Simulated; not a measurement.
# ZnPt (P4/mmm): a series of runs

One crystal, ZnPt, is run at these levels: LDA, PBE, PBEsol, RPBE; tasks: band structure.

Everything below comes from runs of the program. Logs are shortened: lines on timing, memory, paths and dates and some standing lists are left out, and cuts for length are marked.

## 1. Starting point

Symmetry: P4/mmm, No. 123, tetragonal system. The conventional cell has a = 2.864 Å, b = 2.864 Å, c = 3.510 Å, α = 90.00°, β = 90.00°, γ = 90.00°. Around Pt (site symmetry 4/mmm) lie 8 Zn at 2.68 Å and 4 Pt at 2.86 Å. Zn (site symmetry 4/mmm) is surrounded by 8 Pt at 2.68 Å and 4 Zn at 2.86 Å.

## 2. Band structure, LDA

input.yaml

```yaml
crystal:
  lattice:
    - [2.864, 0.0, 0.0]
    - [0.0, 2.864, 0.0]
    - [0.0, 0.0, 3.51]
  atoms:
    - { symbol: Pt, position: [0.0, 0.0, 0.0] }
    - { symbol: Zn, position: [0.5, 0.5, 0.5] }
hamiltonian:
  xc: lda
  pseudopotentials: { kind: paw }
kpoints:
  mp_grid: { grid: [9, 9, 8] }
  band_path:
    path:
      - [[0.0, 0.0, 0.0], [0.0, 0.5, 0.0], [0.5, 0.5, 0.0], [0.0, 0.0, 0.0], [0.0, 0.0, 0.5], [0.0, 0.5, 0.5], [0.5, 0.5, 0.5], [0.0, 0.0, 0.5]]
      - [[0.0, 0.5, 0.0], [0.0, 0.5, 0.5]]
      - [[0.5, 0.5, 0.0], [0.5, 0.5, 0.5]]
    npoints: 14
scf:
  occupations: { method: fermi_dirac, width: 0.05 }
  n_extra_bands: 6
output:
  forces: true
  stress: true
  eigenvalues: true
  fatbands: false
```

Potentials or basis: built-in PAW.

Started as:

```sh
$ dft run input.yaml --threads 2 --pin off --max-ram 5632MiB --backend cpu --events-out ev --progress --plain --runs-dir out
```

The log of the run:

```text
Warning: RAYON_NUM_THREADS=2 ignored (pool sized by the plan → 2); use --threads N
scf.n_extra_bands = 6 over 15 filled bands (N_el = 30.0): the run solves 21 bands
Engine: dft, aarch64-unknown-linux-gnu
Pseudopotentials: kind: paw
Pseudopotential: Pt, paw, valence charge 18, recommended cutoff 420 eV (normal), Pt.paw
Pseudopotential: Zn, paw, valence charge 12, recommended cutoff 420 eV (normal), Zn.paw
Functional definition: SPW92
  exchange = slater_x
  correlation = pw_c
Crystal: 2 atoms, lattice volume = 28.791 Å³
Basis set: ecut = 420 eV, 559 PW (Γ)
Bands: 21, of which v1, the nominal top of the filled ones, is band 15 counted from 1 (14 counted from 0)
Symmetry: 16 space group operations
Space group: P4/mmm (ITA 123), of the structure as read, at distance tolerance 3.1e-5 Å
k-points: 75 of 648
Non-local potential: Pt, projectors of the file, l = 0: 3, l = 1: 2, l = 2: 2, l = 3: 1
Non-local potential: Zn, projectors of the file, l = 0: 2, l = 1: 2, l = 2: 3, l = 3: 1
PAW form: soft (Blöchl's): semilocal exchange-correlation on the pseudo side does not see the compensation charge
PAW frozen core: Pt, regenerated for the run's functional, and the local potential with it (the file was generated under x = pbe(κ = 0.804, μ = 0.2195149727645171), c = pbe(β = 0.06672455060314922))
PAW frozen core: Zn, regenerated for the run's functional, and the local potential with it (the file was generated under x = pbe(κ = 0.804, μ = 0.2195149727645171), c = pbe(β = 0.06672455060314922))
PAW one-centre angular grid: Pt, 590 points (default); XC on 64 Gauss nodes
PAW one-centre angular grid: Zn, 590 points (default); XC on 64 Gauss nodes
Initial density: superposition of atomic densities (neutral atoms: chi_scale 0, normalization atom), corrected by the library's trained network
Initial wavefunctions: pseudopotential atomic-orbital guess
Functional: x = slater, c = lda
SCF iter   1: F=—  HF=-15492.352966 eV  |F-HF|=—  |Δ(HF+E_count)|=         —  Δρ=9.11e-3  dr2=2.31e-2  ethr=1.77e-3  ⟨swp⟩=5.2  Hψ=6744  notcnv=0  defer=5
preconditioner: auto → none  [metal: Δε(μ)=0.096 eV  Ē_g=14.018 eV  σ=0.050 eV  W_gap=0.44  n_scr=6 (ndim 8)  ℏωp=32.5 eV  f_vac=0.000  D(μ)=0.49/eV (n_scr^D=0)  sad-step TF]
SCF iter   2: F=—  HF=-15492.350573 eV  |F-HF|=—  |Δ(HF+E_count)|=   2.39e-3  Δρ=5.27e-3  dr2=1.16e-2  ethr=7.70e-5  ⟨swp⟩=2.0  Hψ=2519  notcnv=0  defer=59
SCF iter   3: F=—  HF=-15492.348311 eV  |F-HF|=—  |Δ(HF+E_count)|=   2.26e-3  Δρ=2.65e-3  dr2=1.10e-3  ethr=3.86e-5  ⟨swp⟩=2.1  Hψ=2303  notcnv=0  defer=59
SCF iter   4: F=—  HF=-15492.347701 eV  |F-HF|=—  |Δ(HF+E_count)|=   6.10e-4  Δρ=2.94e-4  dr2=1.13e-5  ethr=3.68e-6  ⟨swp⟩=2.0  Hψ=2299  notcnv=0  defer=65
SCF iter   5: F=—  HF=-15492.347695 eV  |F-HF|=—  |Δ(HF+E_count)|=   6.01e-6  Δρ=6.12e-5  dr2=3.72e-7  ethr=3.78e-8  ⟨swp⟩=2.0  Hψ=2329  notcnv=0  defer=77
SCF iter   6: F=-15492.347695 eV  HF=-15492.347695 eV  |F-HF|=2.80e-9  |Δ(HF+E_count)|=   1.74e-8  Δρ=5.45e-6  dr2=4.80e-9  ethr=3.33e-10  ⟨swp⟩=7.3  Hψ=6708  notcnv=0
SCF 1 converged in 6 iterations: F = -15492.347695 eV  dr2 = 4.80e-9
NSCF: frozen V_eff on 129 k-points
SCF converged after 6 iterations
Free energy (F): -15492.347695 eV
Harris-Foulkes:  -15492.347695 eV  (|F-HF|=2.80e-9)
Internal energy: -15492.344196 eV  (E = F + TS)
E sigma→0 (E₀):  -15492.345946 eV
Entropy (-TS):   -0.003499 eV (-1.749 meV/atom)
Fermi energy:    17.559240 eV
--- Per-component energies (eV) ---
  E_band       = -99.129399
  E_kinetic    = 771.236402
  E_local      = -3014.393714  (includes V_loc(G=0)·N_el)
  E_nonlocal   = 822.465016
  E_hartree    = 1185.313870
  E_xc         = -396.861357
  E_vxc        = -357.497796  (∫ρ·V_xc dr)
  E_paw        = -10933.066152  (= ΣΔE_a)
  E_vpaw       = -691.565451  (= ΣTr[D̂ρ^β])
  E_aug_tail   = -0.000182  (compensation charges beyond the density's cutoff)
  E_ewald      = -3929.059090
  E_core_change = 2.021011  (= ΣΔE_core)
  E_smearing   = -0.003499  (= −TS)
  E_closure    = 0.000000  (closes the sum)
  Σ components = -15492.347695   (vs F -15492.347695, Δ=0.00e0)
--- Forces (eV/Å), atoms counted from 1 ---
  atom   1  Pt    -0.00000000     0.00000000     0.00000000
  atom   2  Zn     0.00000000    -0.00000000    -0.00000000
  max |Σ_I F_I| component: 3.98e-29 eV/Å
--- Stress (GPa, compression-positive) ---
      -10.754172      -0.000000      -0.000000
       -0.000000     -10.754172      -0.000000
       -0.000000      -0.000000     -11.309250
  P = ⅓ Tr σ = -10.9392 GPa (-109.392 kbar)
--- Band table (eV; the first three rows and the last of 75) ---
  k-point 0: bands = ["-80.8076", "-34.9393", "-34.8561", "-34.8561", "7.1390", "9.7855", "9.8287", "10.5608", "10.5608", "10.7885", "12.9607", "13.5749", "16.0503", "16.0503", "16.6302", "19.9545", "25.8342", "25.8342", "26.3166", "32.6627", "33.0405"]
  k-point 1: bands = ["-80.8076", "-34.9417", "-34.8560", "-34.8560", "7.3676", "9.8390", "9.8674", "10.5753", "10.5753", "10.7951", "12.9167", "13.4908", "15.9039", "15.9039", "16.6199", "18.8845", "26.2765", "26.2765", "27.7773", "31.8801", "32.8984"]
  k-point 2: bands = ["-80.8075", "-34.9475", "-34.8557", "-34.8557", "8.0300", "9.9659", "9.9696", "10.6121", "10.6121", "10.8111", "12.8053", "13.1417", "15.5737", "15.5737", "16.5949", "17.1299", "27.4896", "27.4896", "30.7346", "30.8494", "32.4818"]
  k-point 74: bands = ["-80.7940", "-35.0107", "-35.0105", "-34.9225", "10.1197", "10.2685", "10.2967", "10.8621", "10.9945", "12.0308", "12.3789", "12.6010", "16.2398", "17.4053", "20.2480", "21.2679", "22.1971", "23.1236", "24.5880", "25.4083", "25.6733"]
```

Run time: 1.9 s. Hardware: 2 threads of Arm Neoverse V2, shared host; peak memory 0.32 GiB.

What came out:

| Item | Value |
| --- | --- |
| Free energy | -15492.3477 eV |
| Pressure | -10.9 GPa |
| Band gap on the k mesh | none (metal or under the smearing width) |

Levels at the corners of the path, in eV from the Fermi level:
```
point  band 13  band 14  band 15  band 16  band 17  band 18
    Γ    -1.51    -1.51    -0.93     2.40     8.27     8.27
    X    -4.20    -2.63    -1.61     1.14     9.08     9.70
    M    -2.56    -0.41    -0.41     0.17     5.01     5.42
    Γ    -1.51    -1.51    -0.93     2.40     8.27     8.27
    Z    -2.41    -2.41    -1.92    -1.00    12.38    13.56
    R    -1.87    -1.58    -1.30    -1.21     3.03     4.10
    A    -1.29     0.18     2.55     5.13     5.13     5.53
    Z    -2.41    -2.41    -1.92    -1.00    12.38    13.56
    X    -4.20    -2.63    -1.61     1.14     9.08     9.70
    R    -1.87    -1.58    -1.30    -1.21     3.03     4.10
    M    -2.56    -0.41    -0.41     0.17     5.01     5.42
    A    -1.29     0.18     2.55     5.13     5.13     5.53
```

Caveat: spin-orbit coupling is left out, which moves the levels of the heavy elements; the PAW data sets come from PBE, with cores solved anew for the run's functional, which leaves a small shift of forces and pressure.

## 3. Band structure, PBE

input.yaml: that of step 2 with these lines changed.

```diff
@@ -9,3 +9,3 @@
 hamiltonian:
-  xc: lda
+  xc: pbe
   pseudopotentials: { kind: paw }
@@ -27 +27,5 @@
   fatbands: false
+  write_density: true
+  write_potential: true
+  elf: true
+  volumetric_format: npy
```

Potentials or basis: built-in PAW.

Started as:

```sh
$ dft run input.yaml --threads 2 --pin off --max-ram 5632MiB --backend cpu --events-out ev --progress --plain --runs-dir out
```

Run time: 2 s. Hardware: 2 threads of Arm Neoverse V2, shared host; peak memory 0.35 GiB.

It converged, with:

| Quantity | Value |
| --- | --- |
| Free energy | -15843.1622 eV |
| Pressure | 2.6 GPa |
| Band gap on the k mesh | none (metal or under the smearing width) |

Stress tensor (GPa, compression positive):
```
2.88 0.00 0.00
0.00 2.88 0.00
0.00 0.00 1.90
```

Levels at the corners of the path, in eV from the Fermi level:
```
point  band 12  band 13  band 14  band 15  band 16  band 17  band 18  band 19
    Γ    -3.99    -1.53    -1.53    -0.96     2.43     8.35     8.35     8.86
    X    -4.27    -4.15    -2.66    -1.63     1.15     9.08     9.70    11.40
    M    -2.58    -2.58    -0.40    -0.40     0.17     5.06     5.54     9.10
    Γ    -3.99    -1.53    -1.53    -0.96     2.43     8.35     8.35     8.86
    Z    -4.92    -2.43    -2.43    -1.93    -1.03    12.29    13.67    13.67
    R    -2.11    -1.88    -1.60    -1.31    -1.23     3.08     4.17    13.53
    A    -5.10    -1.31     0.18     2.72     5.12     5.12     5.48     6.97
    Z    -4.92    -2.43    -2.43    -1.93    -1.03    12.29    13.67    13.67
    X    -4.27    -4.15    -2.66    -1.63     1.15     9.08     9.70    11.40
    R    -2.11    -1.88    -1.60    -1.31    -1.23     3.08     4.17    13.53
    M    -2.58    -2.58    -0.40    -0.40     0.17     5.06     5.54     9.10
    A    -5.10    -1.31     0.18     2.72     5.12     5.12     5.48     6.97
```

Caveat: spin-orbit coupling is left out, which moves the levels of the heavy elements.

## 4. Band structure, PBEsol

input.yaml: that of step 3 with these lines changed.

```diff
@@ -9,3 +9,3 @@
 hamiltonian:
-  xc: pbe
+  xc: pbesol
   pseudopotentials: { kind: paw }
@@ -26,6 +26,2 @@
   eigenvalues: true
-  fatbands: false
-  write_density: true
-  write_potential: true
-  elf: true
-  volumetric_format: npy
+  fatbands: true
```

Started as:

```sh
$ dft run input.yaml --threads 2 --pin off --max-ram 5632MiB --backend cpu --events-out ev --progress --plain --runs-dir out
```

Wall time 2.4 s (2 threads of Arm Neoverse V2, shared host); peak memory 0.33 GiB.

Results (log left out):

```
Free energy            : -15665.8490 eV
Pressure               : -5.8 GPa
Band gap on the k mesh : none (metal or under the smearing width)
```

Stress tensor (GPa, compression positive):
```
-5.58  0.00  0.00
 0.00 -5.58  0.00
 0.00  0.00 -6.22
```

Levels at the corners of the path, in eV from the Fermi level:
| point | band 13 | band 14 | band 15 | band 16 | band 17 | band 18 |
| --- | --- | --- | --- | --- | --- | --- |
| Γ | -1.51 | -1.51 | -0.94 | 2.40 | 8.31 | 8.31 |
| X | -4.15 | -2.64 | -1.61 | 1.15 | 9.06 | 9.68 |
| M | -2.56 | -0.43 | -0.43 | 0.18 | 5.04 | 5.54 |
| Γ | -1.51 | -1.51 | -0.94 | 2.40 | 8.31 | 8.31 |
| Z | -2.41 | -2.41 | -1.92 | -1.01 | 12.29 | 13.64 |
| R | -1.91 | -1.58 | -1.34 | -1.21 | 3.06 | 4.18 |
| A | -1.29 | 0.19 | 2.69 | 5.09 | 5.09 | 5.47 |
| Z | -2.41 | -2.41 | -1.92 | -1.01 | 12.29 | 13.64 |
| X | -4.15 | -2.64 | -1.61 | 1.15 | 9.06 | 9.68 |
| R | -1.91 | -1.58 | -1.34 | -1.21 | 3.06 | 4.18 |
| M | -2.56 | -0.43 | -0.43 | 0.18 | 5.04 | 5.54 |
| A | -1.29 | 0.19 | 2.69 | 5.09 | 5.09 | 5.47 |

Caveat: spin-orbit coupling is left out, which moves the levels of the heavy elements; the PAW data sets come from PBE, with cores solved anew for the run's functional, which leaves a small shift of forces and pressure.

## 5. Band structure, RPBE

input.yaml: that of step 4 with these lines changed.

```diff
@@ -9,3 +9,3 @@
 hamiltonian:
-  xc: pbesol
+  xc: rpbe
   pseudopotentials: { kind: paw }
@@ -26,2 +26,2 @@
   eigenvalues: true
-  fatbands: true
+  fatbands: false
```

Potentials or basis: built-in PAW.

Started as:

```sh
$ dft run input.yaml --threads 2 --pin off --max-ram 5632MiB --backend cpu --events-out ev --progress --plain --runs-dir out
```

The log of the run:

```text
Warning: RAYON_NUM_THREADS=2 ignored (pool sized by the plan → 2); use --threads N
scf.n_extra_bands = 6 over 15 filled bands (N_el = 30.0): the run solves 21 bands
Engine: dft, aarch64-unknown-linux-gnu
Pseudopotentials: kind: paw
Pseudopotential: Pt, paw, valence charge 18, recommended cutoff 420 eV (normal), Pt.paw
Pseudopotential: Zn, paw, valence charge 12, recommended cutoff 420 eV (normal), Zn.paw
Functional definition: RPBE
  parameter kappa = 0.804
  parameter beta = 0.06672455060314922
  exchange = rpbe_x(kappa = kappa, mu = beta*pi^2/3)
  correlation = pbe_c(beta = beta)
Crystal: 2 atoms, lattice volume = 28.791 Å³
Basis set: ecut = 420 eV, 559 PW (Γ), exchange–correlation on 40×40×48 points (8 copies of the dense FFT grid, shifted against one another)
Bands: 21, of which v1, the nominal top of the filled ones, is band 15 counted from 1 (14 counted from 0)
Symmetry: 16 space group operations
Space group: P4/mmm (ITA 123), of the structure as read, at distance tolerance 3.1e-5 Å
k-points: 75 of 648
Non-local potential: Pt, projectors of the file, l = 0: 3, l = 1: 2, l = 2: 2, l = 3: 1
Non-local potential: Zn, projectors of the file, l = 0: 2, l = 1: 2, l = 2: 3, l = 3: 1
PAW form: soft (Blöchl's): semilocal exchange-correlation on the pseudo side does not see the compensation charge
PAW frozen core: Pt, regenerated for the run's functional, and the local potential with it (the file was generated under x = pbe(κ = 0.804, μ = 0.2195149727645171), c = pbe(β = 0.06672455060314922))
PAW frozen core: Zn, regenerated for the run's functional, and the local potential with it (the file was generated under x = pbe(κ = 0.804, μ = 0.2195149727645171), c = pbe(β = 0.06672455060314922))
PAW one-centre angular grid: Pt, 590 points (default); XC on 64 Gauss nodes
PAW one-centre angular grid: Zn, 590 points (default); XC on 64 Gauss nodes
Initial density: superposition of atomic densities (neutral atoms: chi_scale 0, normalization atom), corrected by the library's trained network
Initial wavefunctions: pseudopotential atomic-orbital guess
Functional: x = rpbe, c = pbe(β = 0.06672455060314922)
SCF iter   1: F=—  HF=-15862.313185 eV  |F-HF|=—  |Δ(HF+E_count)|=         —  Δρ=5.06e-3  dr2=2.86e-3  ethr=1.77e-3  ⟨swp⟩=5.2  Hψ=6721  notcnv=0  defer=5
preconditioner: auto → none  [metal: Δε(μ)=0.114 eV  Ē_g=14.099 eV  σ=0.050 eV  W_gap=0.49  n_scr=6 (ndim 8)  ℏωp=32.5 eV  f_vac=0.000  D(μ)=0.44/eV (n_scr^D=0)  sad-step TF]
SCF iter   2: F=—  HF=-15862.313649 eV  |F-HF|=—  |Δ(HF+E_count)|=   4.65e-4  Δρ=1.92e-3  dr2=4.47e-4  ethr=9.52e-6  ⟨swp⟩=2.0  Hψ=3187  notcnv=0  defer=71
SCF iter   3: F=—  HF=-15862.313624 eV  |F-HF|=—  |Δ(HF+E_count)|=   2.52e-5  Δρ=9.19e-4  dr2=6.92e-5  ethr=1.49e-6  ⟨swp⟩=2.5  Hψ=2491  notcnv=0  defer=71
SCF iter   4: F=—  HF=-15862.313638 eV  |F-HF|=—  |Δ(HF+E_count)|=   1.44e-5  Δρ=1.57e-4  dr2=2.11e-6  ethr=2.31e-7  ⟨swp⟩=2.1  Hψ=2291  notcnv=0  defer=71
iter 5 did not close the SCF: its close was put off for the readings that it lacked (scf_convergence_deferred on its scf_iter line)
SCF iter   5: F=-15862.313640 eV  HF=-15862.313640 eV  |F-HF|=2.39e-8  |Δ(HF+E_count)|=   1.90e-6  Δρ=1.77e-5  dr2=5.88e-8  ethr=7.03e-9  ⟨swp⟩=2.4  Hψ=2242  notcnv=0  defer=71
SCF iter   6: F=-15862.313640 eV  HF=-15862.313640 eV  |F-HF|=2.56e-9  |Δ(HF+E_count)|=   4.40e-8  Δρ=4.45e-6  dr2=2.17e-9  ethr=1.96e-10  ⟨swp⟩=5.8  Hψ=6410  notcnv=0
SCF 1 converged in 6 iterations: F = -15862.313640 eV  dr2 = 2.17e-9
NSCF: frozen V_eff on 129 k-points
SCF converged after 6 iterations
Free energy (F): -15862.313640 eV
Harris-Foulkes:  -15862.313640 eV  (|F-HF|=2.56e-9)
Internal energy: -15862.310106 eV  (E = F + TS)
E sigma→0 (E₀):  -15862.311873 eV
Entropy (-TS):   -0.003534 eV (-1.767 meV/atom)
Fermi energy:    18.084631 eV
--- Per-component energies (eV) ---
  E_band       = -82.443107
  E_kinetic    = 770.810551
  E_local      = -3003.629289  (includes V_loc(G=0)·N_el)
  E_nonlocal   = 811.723314
  E_hartree    = 1188.546104
  E_xc         = -400.874985
  E_vxc        = -356.041898  (∫ρ·V_xc dr)
  E_paw        = -11299.715251  (= ΣΔE_a)
  E_vpaw       = -682.398923  (= ΣTr[D̂ρ^β])
  E_aug_tail   = -0.000144  (compensation charges beyond the density's cutoff)
  E_ewald      = -3929.059090
  E_core_change = -0.111316  (= ΣΔE_core)
  E_smearing   = -0.003534  (= −TS)
  E_closure    = -0.000000  (closes the sum)
  Σ components = -15862.313640   (vs F -15862.313640, Δ=0.00e0)
--- Forces (eV/Å), atoms counted from 1 ---
  atom   1  Pt    -0.00000000     0.00000000     0.00000000
  atom   2  Zn     0.00000000    -0.00000000    -0.00000000
  max |Σ_I F_I| component: 3.89e-29 eV/Å
--- Stress (GPa, compression-positive) ---
        7.103122      -0.000000      -0.000000
       -0.000000       7.103122      -0.000000
       -0.000000      -0.000000       6.057663
  P = ⅓ Tr σ = 6.7546 GPa (67.546 kbar)
--- Band table (eV; the first three rows and the last of 75) ---
  k-point 0: bands = ["-80.1399", "-34.4108", "-34.3270", "-34.3270", "7.7175", "10.3660", "10.4157", "11.1625", "11.1625", "11.3867", "13.4934", "14.0829", "16.5412", "16.5412", "17.1080", "20.5382", "26.4749", "26.4749", "26.9857", "33.0669", "33.5543"]
  k-point 1: bands = ["-80.1399", "-34.4132", "-34.3269", "-34.3269", "7.9463", "10.4203", "10.4553", "11.1771", "11.1771", "11.3933", "13.4488", "14.0032", "16.3969", "16.3969", "17.0977", "19.4670", "26.9156", "26.9156", "28.4426", "32.2882", "33.4199"]
  k-point 2: bands = ["-80.1398", "-34.4190", "-34.3265", "-34.3265", "8.6085", "10.5528", "10.5565", "11.2145", "11.2145", "11.4093", "13.3353", "13.6739", "16.0706", "16.0706", "17.0730", "17.6912", "28.1261", "28.1261", "31.2583", "31.3752", "33.0574"]
  k-point 74: bands = ["-80.1262", "-34.4814", "-34.4812", "-34.3940", "10.7176", "10.8709", "10.8992", "11.4589", "11.5833", "12.5273", "12.8895", "13.1077", "16.7276", "17.9229", "21.0163", "21.8205", "22.6944", "23.6369", "25.1380", "26.0463", "26.2015"]
```

Run time: 2 s. Hardware: 2 threads of Arm Neoverse V2, shared host; peak memory 0.32 GiB.

What came out:

```
Free energy            : -15862.3136 eV
Pressure               : 6.8 GPa
Band gap on the k mesh : none (metal or under the smearing width)
```

Levels at the corners of the path, in eV from the Fermi level:
```tsv
point	band 13	band 14	band 15	band 16	band 17	band 18
Γ	-1.54	-1.54	-0.98	2.45	8.39	8.39
X	-4.12	-2.67	-1.64	1.15	9.09	9.69
M	-2.59	-0.39	-0.39	0.16	5.07	5.61
Γ	-1.54	-1.54	-0.98	2.45	8.39	8.39
Z	-2.44	-2.44	-1.94	-1.05	12.26	13.73
R	-1.87	-1.62	-1.30	-1.24	3.08	4.21
A	-1.33	0.17	2.81	5.11	5.11	5.46
Z	-2.44	-2.44	-1.94	-1.05	12.26	13.73
X	-4.12	-2.67	-1.64	1.15	9.09	9.69
R	-1.87	-1.62	-1.30	-1.24	3.08	4.21
M	-2.59	-0.39	-0.39	0.16	5.07	5.61
A	-1.33	0.17	2.81	5.11	5.11	5.46
```

Caveat: spin-orbit coupling is left out, which moves the levels of the heavy elements; the PAW data sets come from PBE, with cores solved anew for the run's functional, which leaves a small shift of forces and pressure.

## 6. The runs side by side

| level | gap on the mesh (eV) | pressure (GPa) |
| --- | --- | --- |
| LDA | none | -10.9 |
| PBE | none | 2.6 |
| PBEsol | none | -5.8 |
| RPBE | none | 6.8 |

Alike in all rows: task band structure; potentials or basis built-in PAW; no spin polarisation; cell as given; k mesh 9 × 9 × 8; cutoff (eV) 420; smearing fermi-dirac 0.05 eV.

Every run on the cell as given and a fine mesh finds a metal. The pressure there spans -10.9 GPa (LDA) to 6.8 GPa (RPBE); a positive pressure means that this level wants a larger cell, a negative one a smaller.

Caveats: spin-orbit coupling is left out, which moves the levels of the heavy elements; the PAW data sets come from PBE, with cores solved anew for the run's functional, which leaves a small shift of forces and pressure (some runs).

Absolute energies hang on the potentials; compare differences alone.
